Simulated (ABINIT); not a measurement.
Write the native input for ABINIT 10.8.3 (patched build) that does the following.

```
Task                : band structure
Functional          : PBEsol
Potentials or basis : PseudoDojo NC SR PBEsol v0.4.1 standard
Cutoff              : 1116 eV
k mesh              : 10 × 10 × 10
Occupations         : fermi-dirac, width 0.05 eV
Spin                : no spin polarisation
```

The system is WC.

```
W C
1.0
     0.00000    2.19268    2.19268
     2.19268    0.00000    2.19268
     2.19268    2.19268    0.00000
W C
1 1
Cartesian
  0.0000 0.0000 0.0000
  2.1927 2.1927 2.1927
```

Measurements of this composition are mostly on another form, of space group No. 187.

One way to write it, as run:

run.abi

```
# Datasets: ground state, then fixed potential
ndtset 2

# Pseudopotentials
pp_dirpath "./"
pseudos "W.upf, C.upf"

# Structure
acell 3*1.0
rprim
     0.0000000000     4.1435722378     4.1435722378
     4.1435722378     0.0000000000     4.1435722378
     4.1435722378     4.1435722378     0.0000000000
ntypat 2
znucl 74 6
natom 2
typat 1 2
xred
     0.0000000000     0.0000000000     0.0000000000
     0.5000000000     0.5000000000     0.5000000000

# Plane-wave basis
ecut 41.0

# Exchange and correlation
ixc -116133

# Bands and occupations
occopt 3
tsmear 0.05 eV

# SCF cycle
nstep 100

# Output
iomode 3
prtwf 0
prteig 0
prtebands 0
enunit 1
prtden1 1

# Dataset 1
kptopt1 1
ngkpt1 10 10 10
nshiftk1 1
shiftk1 0.0 0.0 0.0
nband1 13
tolvrs1 1.0e-10

# Dataset 2: bands along G-X-W-K-G-L-U-W-L-K
iscf2 -2
getden2 1
nband2 19
nbdbuf2 4
tolwfr2 1.0e-11
kptopt2 -9
ndivsm2 5
prteig2 1
kptbounds2
     0.0000000000     0.0000000000     0.0000000000
     0.5000000000     0.0000000000     0.5000000000
     0.5000000000     0.2500000000     0.7500000000
     0.3750000000     0.3750000000     0.7500000000
     0.0000000000     0.0000000000     0.0000000000
     0.5000000000     0.5000000000     0.5000000000
     0.6250000000     0.2500000000     0.6250000000
     0.5000000000     0.2500000000     0.7500000000
     0.5000000000     0.5000000000     0.5000000000
     0.3750000000     0.3750000000     0.7500000000
```

Potentials or basis: PseudoDojo NC SR PBEsol v0.4.1 standard.

The run is started by

```console
$ abinit run.abi > log 2>&1
```

It gave:

```yaml
Pressure: -9.9 GPa
Band_gap_on_the_k_mesh: none (metal or under the smearing width)
Valence_electrons_inside_the_program's_atomic_spheres: W 10.15; C 4.08
```

Caveat: spin-orbit coupling is left out, which moves the levels of the heavy elements.

Run time: 2.2 min on 1 thread of Arm Neoverse N1, on a shared host, peak memory 0.11 GiB.
